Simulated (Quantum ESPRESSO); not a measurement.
Input of a Quantum ESPRESSO 7.5 run:

File pw.in:

```
&CONTROL
  calculation = 'scf'
  prefix = 'pwscf'
  outdir = './tmp'
  pseudo_dir = './pseudo'
  tprnfor = .true.
  tstress = .true.
  disk_io = 'low'
/
&SYSTEM
  ibrav = 0
  nat = 2
  ntyp = 2
  ecutwfc = 55
  ecutrho = 440
  nbnd = 24
  occupations = 'smearing'
  smearing = 'fd'
  degauss = 0.00367493
  nspin = 2
  starting_magnetization(1) = 0.1364
  starting_magnetization(2) = 0
/
&ELECTRONS
  conv_thr = 4d-10
  electron_maxstep = 120
  mixing_beta = 0.3
/
ATOMIC_SPECIES
Er   167.2590 Er.paw.z_22.atompaw.wentzcovitch.v1.2.upf
P     30.9738 P.pbe-n-rrkjus_psl.1.0.0.UPF
CELL_PARAMETERS angstrom
   0.0000000000    2.8010299179    2.8010299179
   2.8010299179    0.0000000000    2.8010299179
   2.8010299179    2.8010299179    0.0000000000
ATOMIC_POSITIONS crystal
Er     0.0000000000    0.0000000000    0.0000000000
P      0.5000000000    0.5000000000    0.5000000000
K_POINTS automatic
8 8 8 0 0 0
```

pp_density.in

```
&INPUTPP
  prefix = 'pwscf'
  outdir = './tmp'
  filplot = 'density.dat'
  plot_num = 0
/
&PLOT
  nfile = 1
  filepp(1) = 'density.dat'
  iflag = 3
  output_format = 6
  fileout = 'density.cube'
/
```

pp_potential.in

```
&INPUTPP
  prefix = 'pwscf'
  outdir = './tmp'
  filplot = 'potential.dat'
  plot_num = 11
/
&PLOT
  nfile = 1
  filepp(1) = 'potential.dat'
  iflag = 3
  output_format = 6
  fileout = 'potential.cube'
/
```

pp_spin.in

```
&INPUTPP
  prefix = 'pwscf'
  outdir = './tmp'
  filplot = 'spin.dat'
  plot_num = 6
/
&PLOT
  nfile = 1
  filepp(1) = 'spin.dat'
  iflag = 3
  output_format = 6
  fileout = 'spin.cube'
/
```

Potentials or basis: SSSP 1.3 efficiency PBE.

The run is started by

```sh
$ OMP_NUM_THREADS=1 pw.x -in pw.in > pw.out
$ OMP_NUM_THREADS=1 pp.x -in pp_density.in > pp_density.out
$ OMP_NUM_THREADS=1 pp.x -in pp_potential.in > pp_potential.out
$ OMP_NUM_THREADS=1 pp.x -in pp_spin.in > pp_spin.out
```

Q: Estimate the site moments.

A: Er +2.68; P +0.08 μB.

Q: Estimate the net moment.

A: 2.82 μB per cell.

Q: Estimate the pressure.

A: 1.1 GPa.

Caveat: the magnetic or orbital state may not be the lowest. The state reached can hang on the start; a lower one may exist.

Cost: the PBE single point behind this (2 atoms in its input) took 3.4 min of wall time on one thread of Intel Xeon Platinum 8488C (Sapphire Rapids). The host was shared, so the time is rough.
